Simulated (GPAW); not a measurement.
Runs of GPAW 26.7.0 on AlAs. The structure is cubic, space group F-43m (No. 216). Conventional cell: a = 5.661 Å, b = 5.661 Å, c = 5.661 Å, α = 90.00°, β = 90.00°, γ = 90.00°. Around As (site symmetry -43m) lie 4 Al at 2.45 Å. Al (site symmetry -43m) has 4 As at 2.45 Å as nearest neighbours. 

```csv
task,level,potentials or basis,spin,cell,smearing,band path,band points,spin axis theta (degrees),spin axis phi (degrees),soc after scf,gap on the mesh (eV),pressure (GPa),V0 of scaled cells (Å³/atom),B0 (GPa)
single point,RPBE,"the program's PAW data sets (release 1.2.1) made for this functional, pw",off,the cell as VASP's run set it,gaussian 0.05 eV,-,-,-,-,-,(c),4.5,-,-
equation of state,RPBE+D4,"the program's PAW data sets (release 1.2.1) made for this functional, pw",off,as given,fermi-dirac 0.05 eV,-,-,-,-,-,-,-,22.46,75
band structure,vdW-DF-cx,"GPAW PAW data sets (gpaw-data 1.2.1), pw","SOC, no magnetisation",as given,fermi-dirac 0.05 eV,"GXWKGLUWLK,UX",100,54.7,45,second variation,1.28,-,-,-
single point,PBEsol,"PAW data sets generated in the run's folder for this functional, pw",off,the cell as VASP's run set it,gaussian 0.1 eV,-,-,-,-,-,1.32,0.9,-,-
equation of state,optPBE-vdW,"GPAW PAW data sets (gpaw-data 1.2.1), pw",off,as given,fermi-dirac 0.05 eV,-,-,-,-,-,-,-,(a),(b)
```

Alike in all rows: k mesh 8 × 8 × 8; cutoff (eV) 600.

Problem. Fill in the values left out.

Solution. (a) 23.87; (b) 65; (c) 1.51.

Caveats: the PAW data sets were made with another functional, which shifts forces and pressure a little (some runs); spin-orbit coupling was added after a scalar SCF, so levels and gaps hold it while energy, forces, pressure and moments don't (some runs); this program's spin-orbit splittings come out too wide for heavy elements (some runs).

A k mesh can miss the band edges, and rows without SOC leave out spin-orbit coupling on As.

Wall times with 2 atoms in the input: RPBE single point, 11 s; PBEsol single point, 12 s; RPBE+D4 equation of state, 27 s; optPBE-vdW equation of state, 28 s; vdW-DF-cx band structure, 37 s. They ran on one thread of AMD EPYC 9R45 (Zen 5) or Arm Neoverse V1. The times give a sense of scale, and aren't a controlled comparison. The hosts were shared with other jobs.
